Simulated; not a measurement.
# The polar optical mode of AlAs at 6 GPa, worked through

Method: DFT PBEsol, scalar-relativistic, plane waves, PAW. Plane waves to 420 eV; Γ-centred k mesh 8×8×8; fixed occupations. No spin polarisation. Phonons by linear response, acoustic sum rule imposed.

The cell, relaxed at 6 GPa:
```cif
data_structure
_symmetry_space_group_name_H-M 'F-43m'
_symmetry_Int_Tables_number 216
_cell_length_a 5.5415
_cell_length_b 5.5415
_cell_length_c 5.5415
_cell_angle_alpha 90.000
_cell_angle_beta 90.000
_cell_angle_gamma 90.000
_cell_volume 170.17
loop_
_atom_site_label
_atom_site_type_symbol
_atom_site_symmetry_multiplicity
_atom_site_Wyckoff_symbol
_atom_site_fract_x
_atom_site_fract_y
_atom_site_fract_z
_atom_site_occupancy
Al1 Al 4 a 0.00000 0.00000 0.00000 1
As1 As 4 c 0.25000 0.25000 0.25000 1
```

 The run warned that the force constants aren't converged on this k mesh, so the frequencies and all that is formed from them are rough.

Linear response gives ν_TO = 383.1 cm⁻¹, Born charges ±2.107 e (positive on Al) and ε∞ = 9.180. The primitive cell holds 42.541 Å³, and the masses are 26.982 and 74.922 amu.

Question: Find ν_LO and the static dielectric constant.

Answer: The long-wave field adds a restoring force: ω_LO² − ω_TO² = Z*²e²/(ε_vac ε∞ μV). In these units ν_LO² − ν_TO² = 4.92064×10⁷ Z*²/(μ V ε∞) cm⁻², with μ = m₁m₂/(m₁ + m₂) = 19.837 amu: 28191 cm⁻². So ν_LO = √(383.1² + 28191) = 418.3 cm⁻¹, and the run gives 418.3. Lyddane–Sachs–Teller then gives ε0 = ε∞ (ν_LO/ν_TO)² = 10.94, against 10.94 in the run (it forms both from the same three quantities, so the match checks the arithmetic only). Between ν_TO and ν_LO the dielectric function is negative and an undamped crystal reflects fully: a reststrahlen band from 23.9 to 26.1 μm.

Question: What do the Clausius–Mossotti polarisability and the Szigeti charge come to?

Answer: With the Lorentz local field, α = (3V/4π)(ε∞ − 1)/(ε∞ + 2) = 7.43 Å³ for the pair, and e_S = 3Z*/(ε∞ + 2) = 0.57 e. The Born charge includes the electrons' response to the dipole's own local field, and e_S takes that enhancement out. The Lorentz field assumes point-like polarisable ions, a poor picture once ε∞ is this large, since the electron clouds then overlap or are shared, so both numbers are formal here.

Question: How strongly does a slow electron couple to the LO mode?

Answer: For one isotropic parabolic band, Fröhlich's constant is α_F = (1/ε∞ − 1/ε0) √(m* Ry/ħω_LO), with Ry = 13.606 eV, ħω_LO = 51.9 meV and m* in free-electron masses: α_F = 0.0176 × 16.20 × √m* = 0.28 √m*. The band mass isn't part of this run; for m* = 0.1, 0.3 and 1 it gives 0.09, 0.16, 0.28. In weak coupling the polaron lies α_F ħω_LO below the band edge (8 meV at m* = 0.3) with a mass m*(1 + α_F/6); past α_F of about 5 or 6 that expansion fails. A semilocal functional's ε∞ tends to be too large, which taken alone lowers α_F.

Cost: 1 run of about 1.6 core-minutes, on Intel Xeon Processor @ 2.50GHz (Skylake/Cascade Lake) (shared hosts).

The polar response of AlAs here is that of a largely covalent semiconductor with a polar component. Its sp³ bonds are easily polarised, so electrons supply most of the static screening and the lattice probably adds only a modest part. The Born charge of 2.107 e measures how charge shifts along the bonds as the sublattices move, and is not a static charge on Al.

The difference of the squared LO and TO frequencies follows from the Born charge, ε∞, cell volume and masses alone, so it doesn't inherit the error in the force constants. An error in ν_TO would carry ν_LO the same way, but would change the LO–TO gap and the lattice part of ε0 the opposite way. The small lattice share also suggests weak Fröhlich coupling for carriers of ordinary band mass. In AlAs the lowest conduction valleys lie near X and are anisotropic, so a single isotropic mass gives only a rough guide to the electron polaron.
